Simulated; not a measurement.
Crystal: La2Sb.

```
CELL_PARAMETERS angstrom
-2.31450 2.31450 9.04900
2.31450 -2.31450 9.04900
2.31450 2.31450 -9.04900
ATOMIC_POSITIONS crystal
La 0.67970 0.67970 0.00000
La 0.32030 0.32030 0.00000
La 0.00000 0.50000 0.50000
La 0.50000 0.00000 0.50000
Sb 0.86230 0.86230 0.00000
Sb 0.13770 0.13770 0.00000
```

- Program: an electronic-structure code
- Task: single point
- Functional: PBE
- Potentials or basis: built-in PAW
- Cutoff: 420 eV (not typed: the program's choice for these potentials)
- k mesh: 8 × 8 × 8
- Occupations: fermi-dirac, width 0.05 eV
- Spin: no spin polarisation

On this cell: pressure 1.1 GPa; largest force 0.066 eV/Å; band gap on the k mesh none (metal or under the smearing width).

The same run follows on a disturbed copy (atoms moved at random, drawn with an rms of 0.05 Å):

```
La Sb
1.0
    -2.31450    2.31450    9.04900
     2.31450   -2.31450    9.04900
     2.31450    2.31450   -9.04900
La Sb
4 2
Direct
  0.68557 0.67962 0.99994
  0.31531 0.31804 0.99256
  0.00759 0.49956 0.50052
  0.49439 0.00682 0.50175
  0.86064 0.87304 0.00634
  0.15190 0.11986 0.99548
```

Task: What changes?

Result: The energy (extrapolated to zero smearing) moves by +6.5 meV/atom; pressure 1.1 GPa; largest force 0.422 eV/Å; band gap on the k mesh none (metal or under the smearing width).

Forces in eV/Å, atoms in the order of the input:
```
La  -0.195  0.102 -0.212
La   0.166  0.056  0.158
La   0.017 -0.046 -0.099
La  -0.128  0.149  0.015
Sb  -0.198 -0.026  0.043
Sb   0.338 -0.234  0.096
```

Stress tensor (GPa, compression positive):
```
 0.95 -0.04  0.24
-0.04  0.95 -0.18
 0.24 -0.18  1.53
```

Run times: of two timed runs behind this (PBE single point; inputs of 6 atoms), the shorter needed 28 s of wall time and the longer 3.4 min, on 2 threads of Arm Neoverse V1. Launch command: `dft run input.yaml --threads 2 --pin off --max-ram 5120MiB --backend cpu --events-out ev --progress --plain --runs-dir out`. The hosts were shared, and the program was a development build.
